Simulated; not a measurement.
# What holds solid SO2 together

All numbers below come from DFT PBE+D3(BJ), scalar-relativistic, plane waves, PAW.

Cutoff 420 eV; k points 4×6×6 on the computed 6-atom cell (Γ-centred); Gaussian smearing, width 0.02 eV; no spin polarisation.

```yaml
crystal:
  lattice:
    - [6.09717, 0.00000, 0.00000]
    - [0.00000, 2.95496, 3.09023]
    - [0.00000, -2.95496, 3.09023]
  atoms:
    - { symbol: S, position: [0.00000, 0.99632, 0.99632] }
    - { symbol: S, position: [0.50000, 0.49632, 0.49632] }
    - { symbol: O, position: [0.13873, 0.27346, 0.96623] }
    - { symbol: O, position: [0.86127, 0.96623, 0.27346] }
    - { symbol: O, position: [0.36127, 0.77346, 0.46623] }
    - { symbol: O, position: [0.63873, 0.46623, 0.77346] }
```

The relaxed cell holds 2 SO2 at 55.7 Å³ each. Per molecule the crystal lies 0.4108 eV below the molecule frozen in its crystal shape, and that shape lies 0.0091 eV above the relaxed free molecule.

Put the lattice energy together, estimate the enthalpy of sublimation and the cohesive energy density, and say what binds the crystal.

E_latt = −0.4108 + 0.0091 = -0.4017 eV = -38.8 kJ/mol: the molecule pays 2.2 % of its binding as strain. For rigid molecules with classical lattice modes the gas has 3 RT of translation and rotation plus RT of pV, the crystal 6 RT in its lattice modes, so ΔH_sub ≈ −E_latt − 2RT = 38.8 − 5.0 = 33.8 kJ/mol at 298 K (a solid that melts lower is measured colder, with a smaller RT term). The cohesive energy density is −E_latt per molar volume, 38.8 kJ/mol / 33.5 cm³/mol = 1156 MPa, and its root, 34 MPa^½, is the solid's counterpart of a solubility parameter (the liquid's is smaller). The D3 term adds -0.266 eV between molecules, 65 % of the binding at this geometry. The share depends on the functional that the correction is paired with. The Kohn–Sham gap is 3.52 eV in the free molecule, 3.52 eV in the molecule frozen in its crystal shape and 2.63 eV on the crystal's mesh. From the frozen molecule to the crystal it shows a narrowing, by band width and the neighbours' field; the polarisation that lowers true ionisation gaps in solids isn't in these levels.

Quantum lattice modes, thermal expansion and changes of the internal vibrations are left out, each worth up to a few kJ/mol.

Cost: 3 runs of about 0.72 core-minutes in all, on Intel Xeon 6975P-C (Granite Rapids) (shared hosts).